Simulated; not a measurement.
Here is a calculation.

File input.yaml:

```yaml
crystal:
  lattice:
    - [6.3982067545, 0.0, 0.0]
    - [-3.1991033773, 5.5410095881, 0.0]
    - [0.0, 0.0, 3.76748512]
  atoms:
    - { symbol: Hf, position: [0.58351356, 0.0, 0.5] }
    - { symbol: Hf, position: [0.41648644, 0.41648644, 0.5] }
    - { symbol: Hf, position: [0.0, 0.58351356, 0.5] }
    - { symbol: Ru, position: [0.0, 0.2464013, 0.0] }
    - { symbol: Ru, position: [0.7535987, 0.7535987, 0.0] }
    - { symbol: Ru, position: [0.2464013, 0.0, 0.0] }
    - { symbol: P, position: [0.0, 0.0, 0.5] }
    - { symbol: P, position: [0.3333333333, 0.6666666667, 0.0] }
    - { symbol: P, position: [0.6666666667, 0.3333333333, 0.0] }
hamiltonian:
  xc: pbesol
  pseudopotentials: { kind: paw }
  hubbard:
    sites:
      - { species: Hf, l: d, u_eff: 6.0 }
      - { species: Ru, l: d, u_eff: 6.0 }
kpoints:
  mp_grid: { grid: [5, 5, 7] }
scf:
  occupations: { method: fermi_dirac, width: 0.05 }
  n_extra_bands: 22
output:
  forces: true
  stress: true
  eigenvalues: true
  dos: { projected: true, de: 0.05, nscf_kmesh: { grid: [8, 8, 11] } }
```

Potentials or basis: built-in PAW.

The run is started by

```console
$ dft run input.yaml --threads 4 --pin off --max-ram 11264MiB --backend cpu --events-out ev --progress --plain --runs-dir out
```

**Question.** What does it give for the pressure?

**Answer.** 4.3 GPa.

**Question.** Predict the density of states at the Fermi level.

**Answer.** 4.34 states/eV per cell.

**Question.** Estimate the band gap on the k mesh.

**Answer.** None (metal or under the smearing width).

**Question.** Estimate the largest force.

**Answer.** 0.709 eV/Å.

States per cell in windows of 1 eV (zero at the Fermi level; states under -8 eV left out):
| from (eV) | total | Ru 4d | Hf 5d | P 3p | Hf 6s | Ru 5s | P 3s |
| --- | --- | --- | --- | --- | --- | --- | --- |
| -8.0 | 3.71 | 1.04 | 0.40 | 1.47 | 0.46 | 0.18 | 0.05 |
| -7.0 | 4.46 | 1.73 | 0.37 | 1.72 | 0.29 | 0.18 | 0.05 |
| -6.0 | 8.15 | 3.17 | 1.04 | 3.43 | 0.09 | 0.20 | 0.03 |
| -5.0 | 4.95 | 2.83 | 0.68 | 1.18 | 0.04 | 0.08 | 0.02 |
| -4.0 | 9.23 | 6.05 | 1.66 | 0.82 | 0.19 | 0.16 | 0.08 |
| -3.0 | 8.32 | 5.04 | 1.51 | 1.15 | 0.09 | 0.09 | 0.11 |
| -2.0 | 3.38 | 1.80 | 0.83 | 0.47 | 0.04 | 0.06 | 0.05 |
| -1.0 | 3.11 | 1.03 | 1.39 | 0.42 | 0.03 | 0.03 | 0.05 |
| 0.0 | 3.67 | 1.60 | 1.40 | 0.36 | 0.03 | 0.04 | 0.07 |
| 1.0 | 6.49 | 1.59 | 3.67 | 0.46 | 0.17 | 0.08 | 0.21 |
| 2.0 | 6.65 | 1.11 | 3.79 | 0.60 | 0.33 | 0.13 | 0.29 |
| 3.0 | 6.09 | 0.58 | 3.48 | 0.67 | 0.40 | 0.19 | 0.40 |
| 4.0 | 7.12 | 0.56 | 3.65 | 1.00 | 0.56 | 0.26 | 0.52 |
| 5.0 | 5.08 | 0.32 | 1.89 | 0.98 | 0.55 | 0.36 | 0.17 |
| 6.0 | 4.63 | 0.19 | 1.24 | 0.85 | 0.60 | 0.39 | 0.11 |
| 7.0 | 4.21 | 0.14 | 0.57 | 0.53 | 0.44 | 0.51 | 0.04 |

Caveat: U without spin polarisation on a metal has little footing; the PAW data sets come from PBE, with cores solved anew for the run's functional, which leaves a small shift of forces and pressure; the U is typed as a test and isn't derived for this compound; the density of states is complete only up to the lowest level of the last band computed. Spin-orbit coupling is left out, which matters for the levels of Hf.

The run behind this (9 atoms in its input) took 36 s on 4 threads of Arm Neoverse V2, with a peak memory of 1.2 GiB. The host was shared, so the time is rough. The program was a development build.
